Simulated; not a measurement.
Below is a relaxed structure of GaN. It was relaxed at this level from a Materials Project cell.

Theory: DFT PBE, scalar-relativistic, plane waves, PAW. Cutoff 420 eV, Γ-centred mesh, Gaussian smearing, no spin polarisation.

```
Ga N
1.0
     0.00000    2.27423    2.27423
     2.27423    0.00000    2.27423
     2.27423    2.27423    0.00000
Ga N
1 1
Direct
  0.00000 0.00000 0.00000
  0.25000 0.25000 0.25000
```

Formation energies are uncorrected and refer to the elements' standard structures at the same level (N₂ as a molecule).

Q: What space group does it have?

A: F-43m (No. 216), the zinc blende type. Conventional cell: a = 4.548 Å. Ga has 4 N at 1.97 Å; N has 4 Ga at 1.97 Å.

Q: What is its formation energy per atom?

A: −0.437 eV/atom. Whether it is stable depends on the other phases of the system, which aren't compared here.

Q: Is it a metal?

A: No, the gap on the 10×10×10 mesh is 1.54 eV.

The last run used a 10×10×10 mesh for its 2-atom cell and Gaussian smearing of 0.02 eV. Kohn–Sham gaps at this level usually fall short of measured ones. A later test with randomly moved atoms came back to the same energy, though modes that don't fit the test's cell weren't probed.

Wall times with 2 atoms in the input, where recorded: PBE single point, 1.1 s; PBE cell relaxation (2 runs), 4.5 to 12 s each. They ran on one thread of Intel Xeon Platinum 8259CL (Skylake/Cascade Lake). The times give a sense of scale, and aren't a controlled comparison. The hosts were shared with other jobs. The program was a development build.
